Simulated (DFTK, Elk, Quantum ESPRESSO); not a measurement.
# GaN: bulk modulus by level of theory

It takes space group F-43m (No. 216, cubic). Conventional cell: a = 4.507 Å, b = 4.507 Å, c = 4.507 Å, α = 90.00°, β = 90.00°, γ = 90.00°. Around Ga (site symmetry -43m) lie 4 N at 1.95 Å. N (site symmetry -43m) is surrounded by 4 Ga at 1.95 Å.

The cell is a database's computed one, not the measured one.

| rung | level | program and potentials | cutoff (eV) | k mesh | smearing | core time | chip | bulk modulus (GPa) | notes |
| --- | --- | --- | --- | --- | --- | --- | --- | --- | --- |
| LDA | LDA | Quantum ESPRESSO, PseudoDojo 0.4.1 SR LDA standard | 1143 | 10 × 10 × 10 | fermi-dirac 0.05 | 2.3 min | Arm Neoverse V1 | 202.8 | - |
| GGA + dispersion | revPBE+D3(BJ) | Quantum ESPRESSO, PseudoDojo 0.4.1 SR PBE standard | 1143 | 10 × 10 × 10 | fermi-dirac 0.05 | 3 min | Arm Neoverse V1 | 181.0 | potentials made for PBE |
| GGA | PBE | Quantum ESPRESSO, SSSP 1.3 efficiency PBE | 952 | 10 × 10 × 10 | fermi-dirac 0.05 | 5.8 min | Arm Neoverse V2 | 171.7 | - |
| non-local van der Waals functional | rev-vdW-DF2 | Quantum ESPRESSO, PseudoDojo 0.4.1 SR PBE standard | 1143 | 10 × 10 × 10 | fermi-dirac 0.05 | 6.7 min | AMD EPYC 9R45 Zen 5 | 177.4 | potentials made for PBE |
| GGA | PBE | DFTK, PseudoDojo SR PBE 0.4.1 standard (PBE) | 1143 | 10 × 10 × 10 | fermi-dirac 0.05 | - | Intel Xeon 6975P-C Granite Rapids | 172.1 | - |
| GGA | PBE | Elk, all-electron APW+lo, large basis | - | 10 × 10 × 10 | fermi-dirac 0.05 | - | Arm Neoverse V2 | 172.2 | - |

Times are single runs on shared hosts and different chips, so they are rough; meshes, cutoffs and the tasks' sizes weigh on the time. Task: equation of state. All rows: no spin polarisation. Smearing widths are in eV. Meshes are those of the run's cell of 2 atoms unless a note names another. Runs on faulty files, with rough fits or with known faults for this quantity aren't shown. No row holds spin-orbit coupling.

By rung: LDA 202.8; GGA + dispersion 181.0; GGA 171.7 to 172.2; non-local van der Waals functional 177.4 (GPa).

Quantum ESPRESSO was version 7.5.
